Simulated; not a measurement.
# Structure search for SnCl2

The calculation used DFT PBE, scalar-relativistic, plane waves, PAW. Settings: cutoff 420 eV, Γ-centred meshes spaced at most about 0.3 Å⁻¹, and about 0.25 Å⁻¹ or finer for metals (2π included), Gaussian smearing. No spin polarisation.

The zero of energy is the elements' standard structures at the same level (Cl₂ as a molecule); no fitted shifts are applied. The references include grey tin.

Temperature and zero-point effects are left out. Larger cells and other orderings weren't all tried, so the list isn't exhaustive. No dispersion correction is applied, so the spacing and binding between layers, chains or molecules are poorly described (Pnma, R-3m, Pmmn, I4/mmm, P6/mmm), and this can change margins and order among such cells. Kohn–Sham gaps at this level usually fall short of measured ones. The zero gap of Fd-3m, P6/mmm may come from the functional, which often closes small gaps.

Invented guesses and database cells were relaxed alike, and ends that match in structure were merged. ΔE counts from the first row. Coordination counts Cl atoms around Sn (those within 1.25 times the shortest such distance or 1.15 times the sum of covalent radii, 1.27 where that leaves under three; a plus sign parts nearer from farther groups; the shortest distance is added where it exceeds 1.18 times the sum of covalent radii). The ends were matched against large subsets of the Crystallography Open Database and the Materials Project, so a missing match doesn't prove that a structure is unreported.

| # | reached from | type and space group | atoms | Å³/atom | coordination | ΔE (meV/atom) | gap on mesh (eV) | in databases |
| --- | --- | --- | --- | --- | --- | --- | --- | --- |
| 1 | a Materials Project cell | Pnma (No. 62) | 12 | 30.7 | Sn 3+2 | 0 | 3.13 | Materials Project, matches COD |
| 2 | cadmium chloride type (R-3m) | cadmium chloride, R-3m (No. 166) | 3 | 34.7 | Sn 6 from 2.9 Å | 26 | 2.34 | no match |
| 3 | B2Ru type (Pmmn) | Pmmn (No. 59) | 6 | 31.1 | Sn 2+4 | 30 | 2.99 | no match |
| 4 | random cell with space group Fmmm | I4/mmm (No. 139) | 6 | 34.6 | Sn 4 | 157 | 2.30 | no match |
| 5 | cubic Laves (C15) type (Fd-3m) | Fd-3m (No. 227) | 6 | 25.5 | Sn 12 from 3.5 Å | 1185 | 0.00 | no match |
| 6 | random cell | P6/mmm (No. 191) | 6 | 48.9 | Sn 1 | 1499 | 0.00 | no match |

The lowest: Space group Pnma (No. 62), orthorhombic, a = 8.137 Å, b = 4.304 Å, c = 10.508 Å. Around Sn lie 3 Cl at 2.62–2.77 Å, 2 Cl at 3.04 Å and 1 Cl at 3.43 Å; around Cl on its first site lie 1 Sn at 2.62 Å and 2 Sn at 3.04 Å; around Cl on its second site lie 2 Sn at 2.77 Å and 1 Sn at 3.43 Å. Its energy over the elements is −1.047 eV/atom. It is a structure that the Crystallography Open Database (COD) lists.

Space group Pnma (No. 62). a = 8.137 Å, b = 4.304 Å, c = 10.508 Å, α = 90.00°, β = 90.00°, γ = 90.00°
| atom | site | symmetry | x | y | z |
| --- | --- | --- | --- | --- | --- |
| Sn | 4c | .m. | 0.7723 | 0.7500 | 0.5440 |
| Cl | 4c | .m. | 0.5073 | 0.2500 | 0.8625 |
| Cl | 4c | .m. | 0.1451 | 0.2500 | 0.0888 |

The second: Space group R-3m (No. 166), trigonal, a = 4.307 Å, c = 19.419 Å. Around Sn lie 6 Cl at 2.89 Å; around Cl lie 3 Sn at 2.89 Å. Counting Cl atoms around Sn, the first has Sn 3+2 and the second has Sn 6 from 2.9 Å. Cells relaxed within their symmetry can be saddle points. Some structure types and database cells were kept out of the candidates from the start, so a known form may be missing.
